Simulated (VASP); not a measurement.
# CuO2 (Pmmm) in VASP: single point with r2SCAN

Aim: the single point of CuO2 with r2SCAN.

All numbers are computed with VASP 6.6.1; they aren't measurements. Logs are shortened: lines on timing, memory, paths and dates and some standing lists are left out, and cuts for length are marked.

**1. The crystal as given**

Symmetry: Pmmm, No. 47, orthorhombic system. The conventional cell has a = 2.421 Å, b = 6.446 Å, c = 7.067 Å, α = 90.00°, β = 90.00°, γ = 90.00°. Cu (site symmetry mmm) is surrounded by 2 Cu at 2.42 Å. O (site symmetry mm2) is surrounded by 1 O at 1.24 Å.

The cell comes from a database or a generator and needn't be the stable form of this composition.

**2. Single point, r2SCAN**

POSCAR

```
CuO2
1.0
    2.4212910000      0.0000000000      0.0000000000
    0.0000000000      6.4459520000      0.0000000000
    0.0000000000      0.0000000000      7.0670430000
Cu O
1 2
Direct
    0.0000000000      0.5000000000      0.0000000000
    0.0000000000      0.5000000000      0.4124350000
    0.0000000000      0.5000000000      0.5875650000
```

INCAR.step1

```
ALGO = Normal
EDIFF = 1E-4
ENCUT = 520
GGA = PE
ISMEAR = -1
LASPH = T
LCHARG = F
LREAL = F
LWAVE = T
NBANDS = 18
NELM = 100
PREC = Accurate
SIGMA = 0.15
```

INCAR.step2

```
ALGO = Normal
EDIFF = 1E-6
ENCUT = 520
ISIF = 2
ISMEAR = -1
ISTART = 1
LASPH = T
LCHARG = F
LMIXTAU = T
LREAL = F
LWAVE = F
METAGGA = R2SCAN
NBANDS = 18
NELM = 100
PREC = Accurate
SIGMA = 0.15
```

KPOINTS

```
k-points
0
Gamma
  9 4 3
```

Potentials or basis: VASP PAW PBE potentials, release 64 (Cu, O).

Launch:

```bash
cat potpaw_PBE.64/Cu/POTCAR potpaw_PBE.64/O/POTCAR > POTCAR
cp INCAR.step1 INCAR
mpirun -np 1 vasp_std > vasp.out
cp INCAR.step2 INCAR
mpirun -np 1 vasp_std > vasp.out
```

OUTCAR:

```text
EDIFF = 1E-6
   ENCUT = 520
   ISIF = 2
   ISMEAR = -1
   ISTART = 1
   LASPH = T
   LREAL = F
   METAGGA = R2SCAN
   NELM = 100
   PREC = Accurate

 ion  position               nearest neighbor table
   1  0.000  0.500  0.000-
   2  0.000  0.500  0.412-   3 1.24
   3  0.000  0.500  0.588-   2 1.24

  LATTYP: Found a simple orthorhombic cell.
 ALAT       =     2.4212910000
 B/A-ratio  =     2.6621963242
 C/A-ratio  =     2.9187086558

  Lattice vectors:

 A1 = (   2.4212910000,   0.0000000000,   0.0000000000)
 A2 = (   0.0000000000,   6.4459520000,   0.0000000000)
 A3 = (   0.0000000000,   0.0000000000,   7.0670430000)

Analysis of symmetry for initial positions (statically):
=====================================================================
 Subroutine PRICEL returns:
 Original cell was already a primitive cell.

 Routine SETGRP: Setting up the symmetry group for a
 simple orthorhombic supercell.

 Subroutine GETGRP returns: Found  8 space group operations
 (whereof  8 operations were pure point group operations)
 out of a pool of  8 trial point group operations.

The static configuration has the point symmetry D_2h.

Analysis of symmetry for dynamics (positions and initial velocities):
=====================================================================
 Subroutine PRICEL returns:
 Original cell was already a primitive cell.

 Routine SETGRP: Setting up the symmetry group for a
 simple orthorhombic supercell.

 Subroutine GETGRP returns: Found  8 space group operations
 (whereof  8 operations were pure point group operations)
 out of a pool of  8 trial point group operations.

The dynamic configuration has the point symmetry D_2h.

 Subroutine INISYM returns: Found  8 space group operations
 (whereof  8 operations are pure point group operations),
 and found     1 'primitive' translations

----------------------------------------------------------------------------------------

                                     Primitive cell

  volume of cell :     110.2991

  direct lattice vectors                    reciprocal lattice vectors
     2.421291000  0.000000000  0.000000000     0.413002815  0.000000000  0.000000000
     0.000000000  6.445952000  0.000000000     0.000000000  0.155136123  0.000000000
     0.000000000  0.000000000  7.067043000     0.000000000  0.000000000  0.141501898

  length of vectors
     2.421291000  6.445952000  7.067043000     0.413002815  0.155136123  0.141501898

  position of ions in fractional coordinates (direct lattice)
     0.000000000  0.500000000  0.000000000
     0.000000000  0.500000000  0.412435000
     0.000000000  0.500000000  0.587565000

  ion indices of the primitive-cell ions
   primitive index   ion index
                 1           1
                 2           2
                 3           3

----------------------------------------------------------------------------------------

 KPOINTS: k-points

Automatic generation of k-mesh.
 Grid dimensions read from file:
 generate k-points for:    9    4    3

 Generating k-lattice:

  Cartesian coordinates                     Fractional coordinates (reciprocal lattice)
     0.045889202  0.000000000  0.000000000     0.111111111  0.000000000  0.000000000
     0.000000000  0.038784031  0.000000000     0.000000000  0.250000000  0.000000000
     0.000000000  0.000000000  0.047167299     0.000000000  0.000000000  0.333333333

  Length of vectors
     0.045889202  0.038784031  0.047167299

  Shift w.r.t. Gamma in fractional coordinates (k-lattice)
     0.000000000  0.000000000  0.000000000

 Subroutine IBZKPT returns following result:
 ===========================================

 Found     30 irreducible k-points:

 Following reciprocal coordinates:
            Coordinates               Weight
  0.000000  0.000000  0.000000      1.000000
  0.111111  0.000000  0.000000      2.000000
  0.222222  0.000000  0.000000      2.000000
  0.333333  0.000000  0.000000      2.000000
  0.444444  0.000000  0.000000      2.000000
  0.000000  0.250000  0.000000      2.000000
[... 16 lines left out ...]
  0.222222  0.250000  0.333333      8.000000
  0.333333  0.250000  0.333333      8.000000
 [... further k-points ...]
   k-points           NKPTS =     30   k-points in BZ     NKDIM =     30   number of bands    NBANDS=     18
   number of dos      NEDOS =    301   number of ions     NIONS =      3
   total plane-waves  NPLWV =  46656
   dimension x,y,z NGX =    18 NGY =   48 NGZ =   54
   dimension x,y,z NGXF=    36 NGYF=   96 NGZF=  108
   ions per type =               1   2
   NGX,Y,Z   is equivalent  to a cutoff of  12.36, 12.38, 12.70 a.u.
   NGXF,Y,Z  is equivalent  to a cutoff of  24.72, 24.76, 25.41 a.u.
 SYSTEM =  unknown system
   PREC   = accura    normal or accurate (medium, high low for compatibility)
   ISTART =      1    job   : 0-new  1-cont  2-samecut
   ICHARG =      0    charge: 1-file 2-atom 10-const
   ISPIN  =      1    spin polarized calculation?
   LNONCOLLINEAR =      F non collinear calculations
   LSORBIT =      F    spin-orbit coupling
   LASPH  =      T    aspherical Exc in radial PAW
   ENCUT  =  520.0 eV  38.22 Ry    6.18 a.u.   4.50 11.99 13.14*2*pi/ulx,y,z
   NELM   =    100;   NELMIN=  2; NELMDL=  0     # of ELM steps
   EDIFF  = 0.1E-05   stopping-criterion for ELM
   LREAL  =      F    real-space projection
   EDIFFG = 0.1E-04   stopping-criterion for IOM
   NSW    =      0    number of steps for IOM
   IBRION =     -1    ionic relax: 0-MD 1-quasi-New 2-CG
   NFREE  =      0    steps in history (QN), initial steepest desc. (CG)
   ISIF   =      2    stress and relaxation
   ISYM   =      2    0-nonsym 1-usesym 2-fastsym
   POTIM  = 0.5000    time-step for ionic-motion
   TEBEG  =    0.0;   TEEND  =   0.0 temperature during run
   PSTRESS=    0.0 pullay stress
   NELECT =      23.0000    total number of electrons
   NUPDOWN=      -1.0000    fix difference up-down
   EMIN   =  10.00;   EMAX   =-10.00  energy-range for DOS
   EFERMI =   0.00;   METHOD = LEGACY
   ISMEAR =    -1;   SIGMA  =   0.15  broadening in eV -4-tet -1-fermi 0-gaus
   EFERMI_NEDOS =   21; number of points for ismear=-14 and -15
   IALGO  =     38    algorithm
   IMIX   =      4    mixing-type and parameters
     AMIX     =   0.40;   BMIX     =  1.00
     AMIX_MAG =   1.60;   BMIX_MAG =  1.00
  volume/ion in A,a.u.               =      36.77       248.11
  Fermi-wavevector in a.u.,A,eV,Ry     =   0.970793  1.834534 12.822674  0.942440
  Thomas-Fermi vector in A             =   2.100958
   LORBIT       =      0    0 simple, 1 ext, 2 COOP (PROOUT), +10 PAW based schemes
   METAGGA = R2SCAN    functional components
   LHFCALC =     F    Hartree Fock is set to
   AEXX    =    0.0000 exact exchange contribution
   IVDW    =     0    specifies the selected vdW correction
   LEPSILON=     F    determine dielectric tensor
   LRPA    =     F    only Hartree local field effects (RPA)
 non-spin polarized calculation
  energy-cutoff  :      520.00
  volume of cell :      110.30
 maximum number of plane-waves:      3004
 NGX is ok and might be reduce to    18
   NGX =  9   NGY = 23   NGZ = 27

 number of electron      22.9999997 magnetization

 Free energy of the ion-electron system (eV)
  ---------------------------------------------------
  ext. energy  EPLUGINS =         0.00000000
  ---------------------------------------------------
  free energy    TOTEN  =       -19.70074669 eV

  energy without entropy =      -19.43278100  energy(sigma->0) =      -19.56676384

 E-fermi :  -3.0594     XC(G=0):  -5.1558

 val. band max:       -3.0790795844   @ k =   0.2222   0.0000   0.0000
 cond. band min:      -3.0549542600   @ k =   0.2222   0.2500   0.0000
 fundamental gap:      0.0241253243
 Fermi energy:        -3.0594338013

 k-point     1 :       0.0000    0.0000    0.0000
  band No.  band energies     occupation
      1     -30.6665      2.00000
      2     -18.5570      2.00000
      3     -11.0393      2.00000
      4     -10.2307      2.00000
      5      -7.8543      2.00000
      6      -6.0614      2.00000
[... 10 lines left out ...]
     17       5.0704      0.00000
     18       5.7716      0.00000

 k-point     2 :       0.1111    0.0000    0.0000
  band No.  band energies     occupation
      1     -30.5927      2.00000
      2     -18.4552      2.00000
      3     -10.9893      2.00000
      4     -10.1427      2.00000
      5      -8.3014      2.00000
      6      -5.7123      2.00000
[... 10 lines left out ...]
     17       5.3871      0.00000
     18       6.0689      0.00000

 k-point     3 :       0.2222    0.0000    0.0000
  band No.  band energies     occupation
      1     -30.3996      2.00000
      2     -18.1844      2.00000
      3     -10.9015      2.00000
      4      -9.9130      2.00000
      5      -9.3038      2.00000
      6      -4.7875      1.99998
[... 10 lines left out ...]
     17       6.3204      0.00000
     18       6.8850      0.00000

 k-point     4 :       0.3333    0.0000    0.0000
  band No.  band energies     occupation
      1     -30.1685      2.00000
      2     -17.8503      2.00000
      3     -11.0680      2.00000
      4     -10.0597      2.00000
      5      -9.6383      2.00000
      6      -4.5673      1.99991
[... 10 lines left out ...]
     17       7.5866      0.00000
     18       7.8544      0.00000

 k-point     5 :       0.4444    0.0000    0.0000
  band No.  band energies     occupation
      1     -30.0104      2.00000
      2     -17.6141      2.00000
      3     -11.5085      2.00000
      4     -10.1717      2.00000
      5      -9.4504      2.00000
      6      -4.8945      1.99999
[... 10 lines left out ...]
     17       7.5506      0.00000
     18       8.6710      0.00000

 k-point     6 :       0.0000    0.2500    0.0000
  band No.  band energies     occupation
      1     -30.6666      2.00000
      2     -18.5570      2.00000
      3     -11.0389      2.00000
      4     -10.2319      2.00000
      5      -7.8543      2.00000
      6      -6.0578      2.00000
[... 10 lines left out ...]
     17       5.1035      0.00000
     18       5.5779      0.00000

 k-point     7 :       0.1111    0.2500    0.0000
  band No.  band energies     occupation
      1     -30.5927      2.00000
      2     -18.4551      2.00000
      3     -10.9891      2.00000
      4     -10.1438      2.00000
      5      -8.3014      2.00000
      6      -5.7091      2.00000
[... 10 lines left out ...]
     17       5.3962      0.00000
     18       5.8744      0.00000

 k-point     8 :       0.2222    0.2500    0.0000
  band No.  band energies     occupation
      1     -30.3995      2.00000
      2     -18.1844      2.00000
      3     -10.9012      2.00000
      4      -9.9138      2.00000
      5      -9.3038      2.00000
      6      -4.7863      1.99998
[... 10 lines left out ...]
     17       6.2639      0.00000
     18       6.7362      0.00000
[... 229 lines left out ...]
     17       6.6389      0.00000
     18       7.3388      0.00000

 k-point    20 :       0.4444    0.0000    0.3333
  band No.  band energies     occupation
      1     -30.0105      2.00000
      2     -17.6155      2.00000
      3     -11.5084      2.00000
      4     -10.1591      2.00000
      5      -9.4507      2.00000
      6      -4.7897      1.99998
[... 10 lines left out ...]
     17       7.7361      0.00000
     18       8.1247      0.00000

 k-point    21 :       0.0000    0.2500    0.3333
  band No.  band energies     occupation
      1     -30.6667      2.00000
      2     -18.5596      2.00000
      3     -11.0049      2.00000
      4     -10.2319      2.00000
      5      -7.8544      2.00000
      6      -6.0975      2.00000
[... 10 lines left out ...]
     17       4.3797      0.00000
     18       5.6900      0.00000

 k-point    22 :       0.1111    0.2500    0.3333
  band No.  band energies     occupation
      1     -30.5927      2.00000
      2     -18.4576      2.00000
      3     -10.9591      2.00000
      4     -10.1439      2.00000
      5      -8.3010      2.00000
      6      -5.7409      2.00000
[... 10 lines left out ...]
     17       4.6936      0.00000
     18       5.9799      0.00000

 k-point    23 :       0.2222    0.2500    0.3333
  band No.  band energies     occupation
      1     -30.3995      2.00000
      2     -18.1864      2.00000
      3     -10.8814      2.00000
      4      -9.9139      2.00000
      5      -9.3010      2.00000
      6      -4.7987      1.99998
[... 10 lines left out ...]
     17       5.6216      0.00000
     18       6.7039      0.00000

 k-point    24 :       0.3333    0.2500    0.3333
  band No.  band energies     occupation
      1     -30.1685      2.00000
      2     -17.8520      2.00000
      3     -11.0626      2.00000
      4     -10.0490      2.00000
      5      -9.6390      2.00000
      6      -4.5129      1.99988
[... 10 lines left out ...]
     17       6.9821      0.00000
     18       7.1985      0.00000

 [... further k-points ...]

------------------------ aborting loop because EDIFF is reached ----------------------------------------

  FORCE on cell =-STRESS in cart. coord.  units (eV):
  Direction    XX          YY          ZZ          XY          YZ          ZX
  --------------------------------------------------------------------------------------
  -------------------------------------------------------------------------------------
  Total       -2.3748666     -0.0714149     -0.6557618     -0.0000000      0.0000000      0.0000000
  in kB      -34.4967362     -1.0373557     -9.5254370     -0.0000000      0.0000000      0.0000000
  external PRESSURE =     -15.0198429 kB  Pullay stress =       0.0000000 kB

 VOLUME and BASIS-vectors are now :
 -----------------------------------------------------------------------------
  energy-cutoff  :      520.00
  volume of cell :      110.30
      direct lattice vectors                 reciprocal lattice vectors
     2.421291000  0.000000000  0.000000000     0.413002815  0.000000000  0.000000000
     0.000000000  6.445952000  0.000000000     0.000000000  0.155136123  0.000000000
     0.000000000  0.000000000  7.067043000     0.000000000  0.000000000  0.141501898

 POSITION                                       TOTAL-FORCE (eV/Angst)
 -----------------------------------------------------------------------------------
      0.00000      3.22298      0.00000         0.000000      0.000000      0.000000
      0.00000      3.22298      2.91470         0.000000      0.000000     -0.014332
      0.00000      3.22298      4.15235         0.000000      0.000000      0.014332
 -----------------------------------------------------------------------------------
    total drift:                                0.000000      0.000000      0.000000

  FREE ENERGIE OF THE ION-ELECTRON SYSTEM (eV)
  ---------------------------------------------------
  free  energy   TOTEN  =       -19.7007466905 eV

  energy  without entropy=      -19.4327809967  energy(sigma->0) =      -19.56676384
```

Run time: 3.1 min. Hardware: 1 thread of Intel Xeon Platinum 8559C (Emerald Rapids), shared host; peak memory 0.24 GiB.

What came out:

```
Free energy            : -19.7007 eV
Pressure               : -1.5 GPa
Largest force          : 0.014 eV/Å
Band gap on the k mesh : none (metal or under the smearing width)
```

Forces in eV/Å, atoms in the order of the input:
```
Cu   0.000  0.000  0.000
O    0.000  0.000 -0.014
O    0.000  0.000  0.014
```

Stress tensor (GPa, compression positive):
```
-3.45  0.00  0.00
 0.00 -0.10  0.00
 0.00  0.00 -0.95
```

Caveat: the standard files for N, O and F lose accuracy on very short bonds; the PAW data sets were made with another functional, which shifts forces and pressure a little; an odd number of electrons without spin polarisation forces a metal; a magnetic or distorted state may lie lower; the run has no spin polarisation; semilocal functionals often make such compounds metallic where correlation or magnetic order opens a gap, which also shifts bond lengths.
